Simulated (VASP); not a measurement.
CuPd (Skaergaardite):

```
Pd Cu
1.0
     2.98800    0.00000    0.00000
     0.00000    2.98800    0.00000
     0.00000    0.00000    2.98800
Pd Cu
1 1
Cartesian
  1.4940 1.4940 1.4940
  0.0000 0.0000 0.0000
```

| Item | Value |
| --- | --- |
| Program | VASP 6.6.1 |
| Task | relaxation of cell and atoms |
| Functional | BLYP |
| Dispersion | D4 |
| Potentials or basis | VASP PAW PBE potentials, release 64 (Pd, Cu) |
| Cutoff | 600 eV |
| k mesh | 9 × 9 × 9 |
| Occupations | fermi-dirac, width 0.05 eV |
| Spin | no spin polarisation |

At the start: pressure 2.9 GPa; volume 13.34 Å³/atom.

Task: Where does the relaxation end?

Result: Over 3 steps the energy falls by 2.2 meV/atom and the volume is 13.58 Å³/atom (+1.8 %); space group Pm-3m (No. 221, to 0.05 Å).

The path:
| step | energy change (eV) | largest force (eV/Å) | pressure (GPa) | volume (Å³) |
| --- | --- | --- | --- | --- |
| 1 | 0.0000 | 0.0000 | 2.89 | 26.68 |
| 2 | -0.0008 | 0.0000 | -2.58 | 27.62 |
| 3 | -0.0044 | 0.0000 | -0.07 | 27.17 |

Final structure:
```
CELL_PARAMETERS angstrom
3.00623 0.00000 0.00000
0.00000 3.00623 0.00000
0.00000 0.00000 3.00623
ATOMIC_POSITIONS crystal
Pd 0.50000 0.50000 0.50000
Cu 0.00000 0.00000 0.00000
```

Caveat: the PAW data sets were made with another functional, which shifts forces and pressure a little; pairwise dispersion overbinds metals, which lowers pressure and volume.

Cost: the BLYP+D4 cell relaxation behind this (2 atoms in its input) needed 26 s (wall time) on one MPI rank of Intel Xeon 6975P-C (Granite Rapids). Launch command: `mpirun -np 1 vasp_std > vasp.out`. The host was shared with other jobs, which can slow a run.
